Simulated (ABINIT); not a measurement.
## TiPd in ABINIT: convergence with cutoff

Input of the first run (cutoff 9 Ha); the others differ in this setting and in those tied to it:

run.abi

```
pp_dirpath "./"
pseudos "Pd.GGA_PBE-JTH.xml, Ti.GGA_PBE-JTH.xml"

acell 3*1.0
rprim
     6.0093290763     0.0000000000     0.0000000000
     0.0000000000     6.0093290763     0.0000000000
     0.0000000000     0.0000000000     6.0093290763
ntypat 2
znucl 46 22
natom 2
typat 1 2
xcart
     0.0000000000     0.0000000000     0.0000000000
     1.5900000000     1.5900000000     1.5900000000 Angstrom

ecut 9.0
pawecutdg 57.2
pawxcdev 0

kptopt 1
ngkpt 8 8 8
nshiftk 1
shiftk 0.0 0.0 0.0

ixc 11

nband 19
occopt 6
tsmear 0.00183747

nstep 100
tolvrs 1.0e-9

iomode 3
prtwf 0
prtden 0
prteig 0
prtebands 0
enunit 2
```

Potentials or basis: JTH PAW PBE v2.0.

Command:

```sh
$ abinit run.abi > log 2>&1
```

Hardware: 1 thread of Arm Neoverse V2, on a shared host.

```csv
cutoff,energy less the tightest run (meV/atom),SCF cycles,CPU time (s),peak memory (GiB)
9 Ha,609.95,24,14,0.12
11 Ha,140.34,28,17,0.12
13 Ha,64.29,25,18,0.13
15.5 Ha,38.73,28,28,0.13
18.5 Ha,12.43,30,34,0.13
22 Ha,6.42,32,47,0.14
25.5 Ha,4.93,30,59,0.15
29.5 Ha,1.58,33,73,0.15
35 Ha,0.00,37,120,0.17
```

Not settled before the last step: the energy (to 1 meV/atom). The tightest run that finished is the yardstick and may itself not be fully converged.
